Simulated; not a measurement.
# Tetragonal deformation path in GeSe

Theory: DFT PBE+D3(BJ), scalar-relativistic, plane waves, PAW. Settings: plane waves to 420 eV, k-mesh 12×12×12 (Γ-centred), Gaussian smearing 0.03 eV. No spin polarisation. Energies are free energies at this smearing, counted from the undisturbed cell; pressure is positive in compression.

Zero of the scan (as given, not relaxed at this level; it stands at -1.0 GPa; this rock-salt form isn't the usual structure):

```
Ge Se
1.0
     0.00000    2.80845    2.80845
     2.80845    0.00000    2.80845
     2.80845    2.80845    0.00000
Ge Se
1 1
Direct
  0.00000 0.00000 0.00000
  0.50000 0.50000 0.50000
```

At fixed volume and fractional coordinates, lengths along (0.000, 0.000, 1.000) are scaled against those across it; ρ is that ratio over its starting value.

Task: Over the sampled range (0.707 to 1.414), is the undisturbed cell the lowest point?

Result: Yes, every other sampled point lies higher.

Task: Does the gap on the k-mesh survive along the scan?

Result: It is 0.14 eV at the start and reads zero at ρ = 0.707, 0.850, 1.200, 1.414.

The scan:

```tsv
ρ	ΔE (meV/atom)
0.707	910.9
0.850	228.6
1.000	0.0
1.200	193.9
1.414	541.9
```

Cost: 5 of the runs behind this (PBE+D3(BJ) single point; inputs of 2 atoms) took 2.2 to 4.7 s of wall time each (median 3.5 s), on one thread (processor not recorded). Launch command: `dft run input.yaml --threads 1 --pin off --max-ram 1228MiB --backend cpu --events-out ev --progress --plain --runs-dir out`. The program was a development build.
